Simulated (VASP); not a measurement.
SrGaSnH:

```
Sn Sr Ga H
1.0
     4.48290    0.00000    0.00000
    -2.24145    3.88231    0.00000
     0.00000    0.00000    5.19120
Sn Sr Ga H
1 1 1 1
Direct
  0.33333 0.66667 0.45210
  0.00000 0.00000 0.00000
  0.66667 0.33333 0.60060
  0.66667 0.33333 0.93660
```

```yaml
Program: VASP 6.6.1
Task: relaxation of cell and atoms
Functional: r2SCAN
Potentials_or_basis: VASP PAW PBE potentials, release 64 (Sn_d, Sr_sv, Ga_d, H)
Cutoff: 600 eV
k_mesh: 7 × 7 × 5
Occupations: gaussian, width 0.05 eV
Spin: no spin polarisation
```

At the start: pressure -1.1 GPa; volume 22.59 Å³/atom.

Q: How do energy, volume and symmetry change on relaxing?

A: Over 9 steps the energy falls by 2.4 meV/atom and the volume is 22.11 Å³/atom (-2.1 %); space group P3m1 (No. 156, to 0.05 Å).

The path:
```tsv
step	energy change (eV)	largest force (eV/Å)	pressure (GPa)	volume (Å³)
1	0.0000	0.1556	-1.10	90.35
2	-0.0086	0.0616	0.03	88.33
3	-0.0086	0.0604	0.06	88.29
4	-0.0090	0.0399	0.03	88.32
5	-0.0094	0.0306	-0.01	88.40
6	-0.0096	0.0216	0.03	88.40
7	-0.0096	0.0176	0.03	88.40
8	-0.0096	0.0189	0.01	88.40
9	-0.0097	0.0091	0.00	88.44
```

Final structure:
```
Sn Sr Ga H
1.0
     4.44993    0.00000    0.00000
    -2.22496    3.85375    0.00000
     0.00000    0.00000    5.15706
Sn Sr Ga H
1 1 1 1
Direct
  0.33333 0.66667 0.45566
  0.00000 0.00000 0.00211
  0.66667 0.33333 0.59903
  0.66667 0.33333 0.93250
```

Caveat: the PAW data sets were made with another functional, which shifts forces and pressure a little.

The r2SCAN cell relaxation behind this (4 atoms in its input) took 18 min of wall time on one MPI rank of Intel Xeon Platinum 8488C (Sapphire Rapids). The command was `mpirun -np 1 vasp_std > vasp.out`. The host was shared with other jobs.
